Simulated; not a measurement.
Zn: the effect of target pressure

Zn:

```
CELL_PARAMETERS angstrom
2.67000 0.00000 0.00000
-1.33500 2.31229 0.00000
0.00000 0.00000 4.96600
ATOMIC_POSITIONS crystal
Zn 0.66667 0.33333 0.75000
Zn 0.33333 0.66667 0.25000
```

Alike in all runs:

* Program: an electronic-structure code
* Task: relaxation of cell and atoms
* Functional: PBEsol
* Potentials or basis: built-in PAW
* Cutoff: 420 eV (not typed: the program's choice for these potentials)
* k mesh: 11 × 11 × 6
* Occupations: fermi-dirac, width 0.05 eV
* Spin: no spin polarisation

Each run relaxes the cell or the atoms first.

Question: One run gave: relaxed volume 12.80 Å³/atom. Which target pressure did it use?
A. 0 GPa
B. 30 GPa
C. 10 GPa
D. 20 GPa
E. 5 GPa

Answer: C.

```tsv
target pressure	relaxed volume (Å³/atom)
0 GPa	14.03
2 GPa	13.67
5 GPa	13.31
10 GPa	12.80
20 GPa	12.04
30 GPa	11.46
```

Caveats: the plane-wave basis is chosen anew once the cell has moved, so the energies of steps on either side of that aren't comparable; the PAW data sets come from PBE, with cores solved anew for the run's functional, which leaves a small shift of forces and pressure; the volume moved by over 15 % (some runs).

Timing: 6 timed runs behind this (PBEsol cell relaxation; inputs of 2 atoms) took 9.6 to 14 s of wall time each (median 10 s), on 2 threads of Arm Neoverse V2. Launch command: `dft run input.yaml --threads 2 --pin off --max-ram 5632MiB --backend cpu --events-out ev --progress --plain --runs-dir out`. The hosts were shared, and the program was a development build.
